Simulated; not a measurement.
Crystal: Li2FeS2.

```
Fe S Li
1.0
     3.80559    0.00000    0.00000
    -1.90279    3.29573    0.00000
     0.00000    0.00000    6.08492
Fe S Li
1 2 2
Cartesian
  0.0000 0.0000 0.0000
  1.9028 1.0986 1.3635
  0.0000 2.1972 4.7215
  1.9028 1.0986 3.8994
  0.0000 2.1972 2.1855
```

The cell comes from a database or a generator and needn't be the stable form of this composition.

```yaml
Program: an electronic-structure code
Task: relaxation of cell and atoms
Functional: revPBE
Potentials_or_basis: built-in PAW
Cutoff: "420 eV (not typed: the program's choice for these potentials)"
k_mesh: 6 × 6 × 4
Occupations: fermi-dirac, width 0.05 eV
Spin: collinear spin, ferromagnetic start
Starting_moments: "[3.0, 0.0, 0.0, 0.0, 0.0] μB"
```

At the start: volume 15.26 Å³/atom.

Problem. Where does the relaxation end?

Solution. It ends after 5 steps and the volume is 15.76 Å³/atom (+3.2 %); space group P-3m1 (No. 164, to 0.05 Å); moment 4.00 μB per cell.

The path:
```
step  energy change (eV)  largest force (eV/Å)  volume (Å³)
   1              0.0000                0.0707        76.32
   2             -0.0125                0.0564        78.00
   3             -0.0139                0.0443        78.96
   4             -0.0143                0.0023        78.78
   5             -0.0147                0.0023        78.78
```

Final structure:
```
CELL_PARAMETERS angstrom
3.83823 0.00000 0.00000
-1.91912 3.32401 0.00000
0.00000 0.00000 6.17503
ATOMIC_POSITIONS crystal
Fe 0.00000 0.00000 0.00000
S 0.66667 0.33333 0.22435
S 0.33333 0.66667 0.77565
Li 0.66667 0.33333 0.64047
Li 0.33333 0.66667 0.35953
```

Caveat: the plane-wave basis is chosen anew once the cell has moved, so the energies of steps on either side of that aren't comparable; a cell with one magnetic atom can't hold antiferromagnetic order, which such compounds often take; the PAW data sets come from PBE, with cores solved anew for the run's functional, which leaves a small shift of forces and pressure.

Run time: the revPBE cell relaxation behind this (5 atoms in its input) took 20 s (wall time) on 2 threads of Arm Neoverse V2, with a peak memory of 0.42 GiB. Command: `dft run input.yaml --threads 2 --pin off --max-ram 5632MiB --backend cpu --events-out ev --progress --plain --runs-dir out`. The host was shared with other jobs. The program was a development build.
